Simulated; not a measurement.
CuI, one cell by several methods

```yaml
crystal:
  lattice:
    - [4.09020, 0.00000, 0.00000]
    - [0.00000, 4.09020, 0.00000]
    - [0.00000, 0.00000, 6.55146]
  atoms:
    - { symbol: Cu, position: [0.50000, 0.50000, 0.00000] }
    - { symbol: Cu, position: [0.00000, 0.00000, 0.00000] }
    - { symbol: I, position: [0.50000, 0.00000, 0.25697] }
    - { symbol: I, position: [0.00000, 0.50000, 0.74303] }
```

Atom numbers follow the list: Cu1, Cu2, I3, I4.

Structure from Materials Project entry mp-22863 (possibly hypothetical), not relaxed further.

No spin–orbit coupling, which matters for the heavy atoms here.

Methods: DFT, r2SCAN, PAW with the program's default frozen-core files, scalar-relativistic; DFT, r2SCAN, all-electron LAPW, scalar-relativistic.

For PAW: a Γ-centred 6×6×4 k mesh, Fermi–Dirac smearing of 0.02 eV, cutoff 500 eV, no spin polarisation; the PAW files were made with PBE, and the program remakes their frozen cores for this functional. LAPW targets a basis error of 1 meV/atom. The runs share mesh, smearing and spin set-up. Plane-wave (PAW) pressures include the program's estimate of the Pulay term.

Stress and pressure are positive in compression.

Levels count from the top of the valence band.

PAW results:

```
                      quantity     PAW
                pressure (GPa)    0.24
                 band gap (eV)   2.086
highest filled level at Γ (eV)   0.000
  lowest empty level at Γ (eV)   2.086
highest filled level at R (eV)  -0.446
  lowest empty level at R (eV)   2.698
```

(1) What does full-potential LAPW give for the same quantities?

## Answers

(1) 
```csv
quantity,LAPW
pressure (GPa),0.19
band gap (eV),2.087
highest filled level at Γ (eV),0.000
lowest empty level at Γ (eV),2.087
highest filled level at R (eV),-0.445
lowest empty level at R (eV),2.699
```

Of two timed runs behind this (inputs of 4 atoms), the shorter took 39 s of wall time and the longer 41 s, on one thread (processor not recorded). The program was a development build.
